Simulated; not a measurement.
A plane-wave DFT run (scalar-relativistic PAW potentials unless the input names others): input and command.

```yaml
crystal:
  lattice:
    - [-1.9445698088, 1.9445698088, 3.194722373]
    - [1.9445698088, -1.9445698088, 3.194722373]
    - [1.9445698088, 1.9445698088, -3.194722373]
  atoms:
    - { symbol: Ca, position: [0.0, 0.0, 0.0] }
    - { symbol: C, position: [0.5986331512, 0.5986331512, 0.0] }
    - { symbol: C, position: [0.4013668488, 0.4013668488, 0.0] }
basis:
  ecutwfc: 420
kpoints:
  mp_grid: { grid: [10, 10, 10] }
hamiltonian:
  xc: pbe
  hubbard: { sites: [{ species: Ca, l: f, u_eff: 4.0 }] }
scf:
  occupations: { method: gaussian, width: 0.02 }
  max_iter: 75
output:
  forces: true
  eigenvalues: true
  stress: true
relax:
  adjacent_minimum: "off"
  f_tol: 0.01
  max_steps: 80
  cell: { stress_tol: 0.05 }
```

```bash
dft run input.yaml --threads 1 --pin off --max-ram 2560MiB --backend cpu --events-out ev --progress --plain --runs-dir out
```

Problem. What is wrong with this input?

Solution. The program refuses it, because of a U on a shell that isn't there (hamiltonian.hubbard: not typed → {"sites": [{"species": "Ca", "l": "f", "u_eff": 4.0}]}). Without that key it is accepted.

Abridged log:
```
Error: inconsistent input (hamiltonian.hubbard.sites[].l, hamiltonian.hubbard.sites[].shell): the file of Ca doesn't list 4f, and it can't be added: PBE doesn't bind the shell 4f of the free atom, whose level lies at +0.99 eV. Type an atom or ion with it (hamiltonian.pseudopotentials.projection_atoms), take another file or name another shell
```